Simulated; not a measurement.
A plane-wave DFT run (scalar-relativistic PAW potentials unless the input names others): input and command.

```yaml
crystal:
  lattice:
    - [-2.3506145191, 2.3506145191, 8.1866612289]
    - [2.3506145191, -2.3506145191, 8.1866612289]
    - [2.3506145191, 2.3506145191, -8.1866612289]
  atoms:
    - { symbol: Ca, position: [0.5, 0.0, 0.5] }
    - { symbol: Ca, position: [0.0, 0.5, 0.5] }
    - { symbol: Ca, position: [0.334607006, 0.334607006, 0.0] }
    - { symbol: Ca, position: [0.665392994, 0.665392994, 0.0] }
    - { symbol: Sb, position: [0.1394840908, 0.1394840908, 0.0] }
    - { symbol: Sb, position: [0.8605159092, 0.8605159092, 0.0] }
    - { symbol: O, position: [0.5, 0.5, 0.0] }
basis:
  ecutwfc: 420
kpoints:
  mp_grid: { grid: [8, 8, 8] }
hamiltonian:
  xc: pbe
scf:
  occupations: { method: cold, width: 0.2 }
  n_extra_bands: 1
output:
  forces: true
  eigenvalues: true
  stress: true
```

```bash
dft run input.yaml --threads 1 --pin off --max-ram 2560MiB --backend cpu --events-out ev --progress --plain --runs-dir out
```

Abridged log:
```
Basis set: ecut = 420 eV, 3547 PW (Γ), FFT grids on a1+a3, a2+a3, a3, exchange–correlation on 64×64×120 points (8 copies of the dense FFT grid, shifted against one another)
Bands: 39, of which v1, the nominal top of the filled ones, is band 38 counted from 1 (37 counted from 0)
Symmetry: 16 space group operations
k-points: 59 of 512
SCF iter   1: F=—  HF=-20812.824751 eV  |F-HF|=—  |Δ(HF+E_count)|=         —  Δρ=1.19e-3  dr2=3.54e-3  ethr=1.77e-3  ⟨swp⟩=7.7  Hψ=10329  notcnv=0
SCF iter   2: F=—  HF=-20812.826384 eV  |F-HF|=—  |Δ(HF+E_count)|=   1.62e-3  S|Δr|=   2.71e-5  Δρ=8.53e-4  dr2=2.24e-3  ethr=4.66e-6  ⟨swp⟩=3.6  Hψ=6022  notcnv=0
SCF iter   3: F=—  HF=-20812.826505 eV  |F-HF|=—  |Δ(HF+E_count)|=   8.56e-5  S|Δr|=   8.14e-5  Δρ=3.69e-4  dr2=3.77e-4  ethr=2.94e-6  ⟨swp⟩=2.0  Hψ=2950  notcnv=0
SCF iter   4: F=—  HF=-20812.826571 eV  |F-HF|=—  |Δ(HF+E_count)|=   4.81e-5  S|Δr|=   4.23e-5  Δρ=1.86e-4  dr2=1.24e-4  ethr=4.96e-7  ⟨swp⟩=2.0  Hψ=3009  notcnv=0
SCF iter   5: F=—  HF=-20812.826544 eV  |F-HF|=—  |Δ(HF+E_count)|=   1.90e-5  S|Δr|=   1.89e-5  Δρ=1.09e-4  dr2=4.58e-5  ethr=1.63e-7  ⟨swp⟩=2.0  Hψ=3002  notcnv=0
SCF iter   6: F=—  HF=-20812.826534 eV  |F-HF|=—  |Δ(HF+E_count)|=   4.22e-6  S|Δr|=   1.30e-5  Δρ=3.20e-5  dr2=5.05e-6  ethr=6.03e-8  ⟨swp⟩=2.0  Hψ=2936  notcnv=0
SCF iter   7: F=-20812.826530 eV  HF=-20812.826530 eV  |F-HF|=2.90e-8  |Δ(HF+E_count)|=   6.58e-7  S|Δr|=   8.06e-6  Δρ=6.22e-6  dr2=9.62e-8  ethr=1.32e-10  ⟨swp⟩=5.1  Hψ=12571  notcnv=0
Mixer restart at iter 7: flushing history
SCF iter   8: F=—  HF=-20812.826887 eV  |F-HF|=—  |Δ(HF+E_count)|=         —  Δρ=2.15e-6  dr2=1.24e-8  ethr=1.27e-10  ⟨swp⟩=2.0  Hψ=2952  notcnv=0
SCF iter   9: F=-20812.826887 eV  HF=-20812.826887 eV  |F-HF|=7.57e-10  |Δ(HF+E_count)|=   4.20e-9  S|Δr|=   1.24e-9  Δρ=9.10e-7  dr2=1.79e-9  ethr=1.64e-11  ⟨swp⟩=4.0  Hψ=6706  notcnv=0
SCF 1 converged in 9 iterations: F = -20812.826887 eV  dr2 = 1.79e-9
SCF converged after 9 iterations
Stability not checked: this state was not tested for a lower state beside it, because cold or Methfessel-Paxton smearing, or corrected tetrahedra, fill the levels in a way that the test cannot read (fill_not_monotonic; see scf.lower_state_search)
Free energy (F): -20812.826887 eV
F+E_penalty+E_count: -20812.826888 eV  (lagrangian_ev)
Harris-Foulkes:  -20812.826887 eV  (|F-HF|=7.57e-10)
Internal energy: -20812.826887 eV  (E = F + TS)
E sigma→0 (E₀):  -20812.826887 eV
Entropy (-TS):   0.000000 eV (0.000 meV/atom)
Fermi energy:    8.547833 eV
Smearing:        width narrowed from 0.2000 eV (input) to 0.1400 eV after iteration 7, whose occupations did not sum to the number of electrons (Fermi level in a gap)
Step filling:    the computed levels leave a gap of 0.9236 eV = 6.6 smearing widths at the electron count; against every level under it full and every level over it empty, smearing changes F+E_penalty+E_count by +1.16e-8 meV and its σ→0 estimate by -3.81e-6 meV
--- Forces (eV/Å), atoms counted from 1 ---
  atom   1  Ca     0.00000000     0.00000000     0.00000000
  atom   2  Ca     0.00000000     0.00000000     0.00000000
  atom   3  Ca     0.00000000     0.00000000     0.00087525
  atom   4  Ca     0.00000000     0.00000000    -0.00087525
  atom   5  Sb     0.00000000     0.00000000     0.00027568
  atom   6  Sb     0.00000000     0.00000000    -0.00027568
  atom   7  O      0.00000000     0.00000000     0.00000000
--- Stress (GPa, compression-positive) ---
        0.027139       0.000000       0.000000
        0.000000       0.027139       0.000000
        0.000000       0.000000      -0.010037
  P = ⅓ Tr σ = 0.0147 GPa (0.147 kbar)
```

Apart from outputs and the relaxation, which only the reference makes, the input differs from a reference run on usual settings in scf.occupations.method: "gaussian" → "cold"; scf.occupations.width: 0.02 → 0.2; scf.n_extra_bands: not typed → 1. The reference, at the same geometry, ended its own course with pressure 0.01 GPa, largest force 0.001 eV/Å, gap on the mesh 0.92 eV. This run converged in 9 SCF iterations with an energy at zero smearing within 0.01 meV/atom of the reference's, pressure 0.01 GPa, largest force 0.001 eV/Å, gap on the mesh 0.92 eV. Its smearing width is looser than usual, yet energy, pressure and forces hardly moved.

The run took 30 s on 1 thread of Arm Neoverse V1, with other jobs on the host, peak memory 0.57 GiB.